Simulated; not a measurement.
## A sublattice moved along a line in ZrB

Method: DFT PBEsol, scalar-relativistic, plane waves, PAW. The runs took a 420 eV cutoff, a Γ-centred 18×18×18 mesh and Gaussian smearing (0.15 eV). No spin polarisation. Energies are free energies at this smearing, counted from the undisturbed cell; pressure is positive in compression.

Reference structure (as given, not relaxed at this level; it stands at 29.4 GPa, and it needn't be the usual structure):

```
CELL_PARAMETERS angstrom
0.00000 2.32500 2.32500
2.32500 0.00000 2.32500
2.32500 2.32500 0.00000
ATOMIC_POSITIONS crystal
Zr 0.00000 0.00000 0.00000
B 0.50000 0.50000 0.50000
```

Every Zr atom is moved by x along the Cartesian unit vector (0.000, -0.707, -0.707); the cell and all other atoms stay fixed. The cell is metallic on the mesh throughout. At 29 GPa the given cell is far from its own equilibrium, so these figures belong to a strongly strained crystal.

**Question.** Over the sampled range (-0.5000 to 0.4375), is the undisturbed cell the lowest point?

**Answer.** Yes, every other sampled point lies higher.

The scan:

```tsv
x (Å)	ΔE (meV/cell)
-0.5000	1389.3
-0.2500	331.2
0.0000	0.0
0.0625	19.9
0.1250	80.2
0.1875	183.0
0.3125	526.1
0.3750	767.7
0.4375	1055.8
```

Cost: 9 of the runs behind this (PBEsol single point; inputs of 2 atoms) took 4 to 38 s of wall time each (median 26 s), on one thread of Arm Neoverse V1 or Arm Neoverse V2. Launch command: `dft run input.yaml --threads 1 --pin off --max-ram 2560MiB --backend cpu --events-out ev --progress --plain --runs-dir out`. The hosts were shared, so the times are rough. The program was a development build.
